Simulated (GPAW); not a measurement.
# SiNi3 in GPAW: the effect of target pressure

Crystal: SiNi3.

```xyz
4
Lattice="3.5420 0.0000 0.0000 0.0000 3.5420 0.0000 0.0000 0.0000 3.5420" Properties=species:S:1:pos:R:3 pbc="T T T"
Ni    1.7710    1.7710    0.0000
Ni    1.7710    0.0000    1.7710
Ni    0.0000    1.7710    1.7710
Si    0.0000    0.0000    0.0000
```

Alike in all runs:

| Quantity | Value |
| --- | --- |
| Program | GPAW 26.7.0 |
| Task | relaxation of cell and atoms |
| Functional | PBEsol |
| Potentials or basis | PAW data sets generated in the run's folder for this functional |
| Cutoff | 600 eV |
| Basis | pw |
| k mesh | 6 × 6 × 6 |
| Occupations | fermi-dirac, width 0.05 eV |
| Spin | collinear spin, ferromagnetic start |
| Starting moments | [1.0, 1.0, 1.0, 0.0] μB |

Each run relaxes the cell or the atoms first.

| target pressure | target pressure | relaxed volume (Å³/atom) |
| --- | --- | --- |
| 0 GPa | - | 10.50 |
| 2 GPa | 2 GPa | 10.42 |
| 5 GPa | 5 GPa | 10.30 |
| 10 GPa | 10 GPa | ? |
| 20 GPa | 20 GPa | 9.79 |
| 30 GPa | 30 GPa | 9.51 |

What does the run with target pressure 10 GPa give?

Relaxed volume 10.12 Å³/atom.

Worked out: In Murnaghan's law V^(-B') rises as a straight line in P. The other rows fit best with B' = 3.8, V0 = 10.50 Å³/atom and B0 = 249 GPa, which gives 10.12 Å³/atom at 10 GPa, against the run's 10.12.

Caveats: each step starts from the last one's moments, so a moment once lost doesn't come back; the stock nickel data set gives pressures a few GPa off other programs; the real-space grid changes only in steps as the cell moves.

Time and hardware: 6 timed runs behind this (PBEsol cell relaxation; inputs of 4 atoms) took 3.4 to 4.1 min of wall time each (median 3.5 min), on one thread of Arm Neoverse V1. The hosts were shared, so the times are rough.
